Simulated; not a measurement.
Write the native input for the program that does the following.

| Quantity | Value |
| --- | --- |
| Task | single point |
| Functional | r2SCAN |
| Potentials or basis | all-electron LAPW, point nuclei |
| Cutoff | 159 eV (chosen from the basis error) |
| Basis error allowed | 0.001 eV/atom |
| k mesh | 11 × 11 × 11 |
| Occupations | fermi-dirac, width 0.05 eV |
| Spin | collinear spin, ferromagnetic start |
| Starting moments | [0.5] μB |

Crystal: I.

```
CELL_PARAMETERS angstrom
-1.61746 1.61746 4.26481
1.61746 -1.61746 4.26481
1.61746 1.61746 -4.26481
ATOMIC_POSITIONS crystal
I 0.00000 0.00000 0.00000
```

One way to write it, as run:

input.yaml

```yaml
crystal:
  lattice:
    - [-1.617456, 1.617456, 4.264808]
    - [1.617456, -1.617456, 4.264808]
    - [1.617456, 1.617456, -4.264808]
  atoms:
    - { symbol: I, position: [0.0, 0.0, 0.0], spin: 0.5 }
kpoints:
  mp_grid: { grid: [11, 11, 11] }
scf:
  occupations: { method: fermi_dirac, width: 0.05 }
hamiltonian:
  xc: r2scan
  pseudopotentials:
    kind: all_electron
    lapw: { basis_error: 0.001 }
    nuclear_model: point
magnetization:
  spin_polarized: true
output:
  forces: true
  stress: true
  eigenvalues: true
```

Potentials or basis: all-electron LAPW, point nuclei.

Run with:

```console
$ dft run input.yaml --threads 1 --pin off --max-ram 2560MiB --backend cpu --events-out ev --progress --plain --runs-dir out
```

It gave:

The pressure is -0.3 GPa and the band gap on the k mesh is none (metal or under the smearing width). The net moment is 0.00 μB per cell and the absolute moment is 0.00 μB per cell.

Caveat: the starting moments weren't kept.

It took 46 s on 1 thread of Intel(R) Xeon(R) Platinum 8259CL CPU @ 2.50GHz (Skylake/Cascade Lake), on a shared host, peak memory 0.48 GiB.
